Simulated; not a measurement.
Write the native input for the program that does the following.

* Task: band structure
* Functional: r2SCAN
* Potentials or basis: all-electron LAPW, scalar-relativistic
* Cutoff: 283 eV (chosen from the basis error)
* Basis error allowed: 0.001 eV/atom
* k mesh: 8 × 8 × 8
* Occupations: fermi-dirac, width 0.05 eV
* Spin: no spin polarisation

Crystal: InAs.

```
In As
1.0
     0.00000    3.01800    3.01800
     3.01800    0.00000    3.01800
     3.01800    3.01800    0.00000
In As
1 1
Direct
  0.00000 0.00000 0.00000
  0.75000 0.75000 0.75000
```

The input as run:

input.yaml

```yaml
crystal:
  lattice:
    - [0.0, 3.018, 3.018]
    - [3.018, 0.0, 3.018]
    - [3.018, 3.018, 0.0]
  atoms:
    - { symbol: In, position: [0.0, 0.0, 0.0] }
    - { symbol: As, position: [0.75, 0.75, 0.75] }
kpoints:
  mp_grid: { grid: [8, 8, 8] }
  band_path:
    path:
      - [0.0, 0.0, 0.0]
      - [0.5, 0.0, 0.5]
      - [0.5, 0.25, 0.75]
      - [0.375, 0.375, 0.75]
      - [0.0, 0.0, 0.0]
      - [0.5, 0.5, 0.5]
      - [0.625, 0.25, 0.625]
      - [0.5, 0.25, 0.75]
    npoints: 10
scf:
  occupations: { method: fermi_dirac, width: 0.05 }
hamiltonian:
  xc: r2scan
  pseudopotentials: { kind: all_electron, lapw: { basis_error: 0.001 } }
output:
  forces: true
  stress: true
  eigenvalues: true
```

Potentials or basis: all-electron LAPW, scalar-relativistic.

Launch:

```sh
$ dft run input.yaml --threads 1 --pin off --max-ram 3072MiB --backend cpu --events-out ev --progress --plain --runs-dir out
```

Results of the run:

| Property | Result |
| --- | --- |
| Pressure | 2.3 GPa |
| Band gap on the k mesh | 0.28 eV, direct |
| Band gap along the path | 0.28 eV, direct |

Caveat: spin-orbit coupling is left out, which moves the levels of the heavy elements.

It took 31 s on 1 thread of Arm Neoverse V1, with other jobs on the host, peak memory 0.35 GiB.
